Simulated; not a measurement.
Geometry optimisation: input, command and trajectory.

```yaml
crystal:
  lattice:
    - [3.847, 0.0, 0.0]
    - [0.0, 3.847, 0.0]
    - [0.0, 0.0, 3.847]
  atoms:
    - { symbol: Ca, position: [0.0, 0.0, 0.0] }
    - { symbol: Tl, position: [0.5, 0.5, 0.5] }
basis:
  ecutwfc: 420
kpoints:
  mp_grid: { grid: [10, 10, 10] }
hamiltonian:
  xc: pbe
scf:
  occupations: { method: gaussian, width: 0.1 }
output:
  forces: true
  stress: true
  eigenvalues: true
  write_density: true
  write_potential: true
  elf: true
  volumetric_format: npy
relax:
  adjacent_minimum: "off"
  f_tol: 0.02
  max_steps: 70
  cell: { stress_tol: 0.1 }
```

```bash
dft run input.yaml --threads 2 --pin off --max-ram 5120MiB --backend cpu --events-out ev --progress --plain --runs-dir out
```

All numbers below come from DFT PBE, scalar-relativistic, plane waves, PAW.

Of 4 frames 4 are shown, positions in Å and forces in eV/Å; the SCF threshold varies from step to step. Steps run on the plane waves of an earlier cell, with a Pulay correction in the pressure. The basis is chosen afresh for the last frame, the zero of the energies, and can be on the way; energy and pressure step there, also at an unchanged geometry.

```xyz
2
Lattice="3.8470 0.0000 0.0000 0.0000 3.8470 0.0000 0.0000 0.0000 3.8470" Properties=species:S:1:pos:R:3:forces:R:3 pbc="T T T" step=1 free_energy_over_end_meV_per_atom=5.43 pressure_GPa=1.47
Ca    0.0000    0.0000    0.0000    0.0000    0.0000    0.0000
Tl    1.9235    1.9235    1.9235    0.0000    0.0000    0.0000
2
Lattice="3.8918 0.0000 0.0000 0.0000 3.8918 0.0000 0.0000 0.0000 3.8918" Properties=species:S:1:pos:R:3:forces:R:3 pbc="T T T" step=2 free_energy_over_end_meV_per_atom=0.34 pressure_GPa=0.25
Ca    0.0000    0.0000    0.0000    0.0000    0.0000    0.0000
Tl    1.9459    1.9459    1.9459    0.0000    0.0000    0.0000
2
Lattice="3.9011 0.0000 0.0000 0.0000 3.9011 0.0000 0.0000 0.0000 3.9011" Properties=species:S:1:pos:R:3:forces:R:3 pbc="T T T" step=3 free_energy_over_end_meV_per_atom=0.20 pressure_GPa=0.02
Ca    0.0000    0.0000    0.0000    0.0000    0.0000    0.0000
Tl    1.9506    1.9506    1.9506    0.0000    0.0000    0.0000
2
Lattice="3.9011 0.0000 0.0000 0.0000 3.9011 0.0000 0.0000 0.0000 3.9011" Properties=species:S:1:pos:R:3:forces:R:3 pbc="T T T" step=4 free_energy_over_end_meV_per_atom=0.00 pressure_GPa=0.02
Ca    0.0000    0.0000    0.0000    0.0000    0.0000    0.0000
Tl    1.9506    1.9506    1.9506    0.0000    0.0000    0.0000
```

The run took 5.2 s on 2 threads of Arm Neoverse V2 (shared host), peak memory 0.36 GiB.

Spin–orbit coupling is left out, which can shift energies with elements as heavy as these.